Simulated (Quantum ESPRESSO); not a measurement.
A run of Quantum ESPRESSO 7.5 is set up as follows.

pw.in

```
&CONTROL
  calculation = 'vc-relax'
  prefix = 'pwscf'
  outdir = './tmp'
  pseudo_dir = './pseudo'
  tprnfor = .true.
  tstress = .true.
  disk_io = 'low'
  nstep = 40
  forc_conv_thr = 0.0004
  etot_conv_thr = 1d-05
/
&SYSTEM
  ibrav = 0
  nat = 2
  ntyp = 2
  ecutwfc = 64
  ecutrho = 515
  nbnd = 25
  occupations = 'smearing'
  smearing = 'fd'
  degauss = 0.00367493
/
&ELECTRONS
  conv_thr = 4d-10
  electron_maxstep = 120
  mixing_beta = 0.5
/
&IONS
  ion_dynamics = 'bfgs'
/
&CELL
  cell_dynamics = 'bfgs'
  press = 100
  press_conv_thr = 0.3
/
ATOMIC_SPECIES
Pd   106.4200 pd_pbesol_v1.4.uspp.F.UPF
Cu    63.5460 cu_pbesol_v1.2.uspp.F.UPF
CELL_PARAMETERS angstrom
   2.9880000000    0.0000000000    0.0000000000
   0.0000000000    2.9880000000    0.0000000000
   0.0000000000    0.0000000000    2.9880000000
ATOMIC_POSITIONS crystal
Pd     0.5000000000    0.5000000000    0.5000000000
Cu     0.0000000000    0.0000000000    0.0000000000
K_POINTS automatic
9 9 9 0 0 0
```

Potentials or basis: GBRV 1.5 PBEsol.

The run is started by

```bash
$ OMP_NUM_THREADS=1 mpirun -n 2 pw.x -nk 2 -in pw.in > pw.out
```

(1) What does it give for the relaxed cell?

(2) Predict the relaxed volume.

(3) Estimate the band gap on the k mesh.

(4) What does it give for the space group after relaxing (to 0.05 Å)?

## Answers

(1) a = 2.917 Å, b = 2.917 Å, c = 2.917 Å, α = 90.00°, β = 90.00°, γ = 90.00°.

(2) 12.41 Å³/atom.

(3) none (metal or under the smearing width).

(4) Pm-3m (No. 221).

Time and hardware: the PBEsol cell relaxation behind this (2 atoms in its input) took 57 s on 2 MPI ranks of Arm Neoverse V2. The host was shared with other jobs, which can slow a run.
